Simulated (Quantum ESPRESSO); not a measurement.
Crystal: ErB2.

```
CELL_PARAMETERS angstrom
3.28000 0.00000 0.00000
-1.64000 2.84056 0.00000
0.00000 0.00000 3.79000
ATOMIC_POSITIONS crystal
Er 0.00000 0.00000 0.00000
B 0.66667 0.33333 0.50000
B 0.33333 0.66667 0.50000
```

- Program: Quantum ESPRESSO 7.5
- Task: single point
- Functional: PBEsol
- Potentials or basis: SSSP 1.3 efficiency PBE
- Cutoff: 748 eV
- Density cutoff: 5987 eV
- k mesh: 9 × 9 × 7
- Occupations: fermi-dirac, width 0.05 eV
- Spin: collinear spin, ferromagnetic start
- Starting moments: [3.0, 0.0, 0.0] μB

On this cell: pressure -6.5 GPa; largest force under 0.003 eV/Å; net moment 2.70 μB per cell; site moments Er +2.70; B +0.01 μB; band gap on the k mesh none (metal or under the smearing width).

The same run follows on a disturbed copy (atoms moved at random, drawn with an rms of 0.05 Å):

```
Er B
1.0
     3.28000    0.00000    0.00000
    -1.64000    2.84056    0.00000
     0.00000    0.00000    3.79000
Er B
1 2
Direct
  0.99667 0.00665 0.00001
  0.66448 0.32718 0.49124
  0.34621 0.68380 0.49320
```

Task: What does the disturbed cell give?

Result: The energy (extrapolated to zero smearing) moves by -3.4 meV/atom; pressure -5.8 GPa; largest force 0.551 eV/Å; net moment 2.70 μB per cell; site moments Er +2.71; B +0.01 μB; band gap on the k mesh none (metal or under the smearing width).

Forces on the atoms (eV/Å):
```
Er   0.186 -0.013 -0.247
B    0.010  0.521  0.169
B   -0.196 -0.508  0.078
```

Stress tensor (GPa, compression positive):
```
-6.92  0.78 -0.15
 0.78 -8.22  0.02
-0.15  0.02 -2.38
```

The energy falls, though the first cell shows no forces: that form is unstable against this distortion, unless noise or another electronic state is at work.

Caveats: the potentials were made for another functional, which shifts forces and pressure; the magnetic or orbital state may not be the lowest; spin-orbit coupling is left out, which moves the levels of the heavy elements; without U or exact exchange the f levels are misplaced, which can close gaps and shift moments and volumes.

Of two timed runs behind this (PBEsol single point; inputs of 3 atoms), the shorter took 55 s of wall time and the longer 12 min, on 2 MPI ranks of AMD EPYC 9R45 (Zen 5). Launch command of the longer: `OMP_NUM_THREADS=1 mpirun -n 2 pw.x -nk 2 -in pw.in > pw.out`. The hosts were shared with other jobs, which can slow a run.
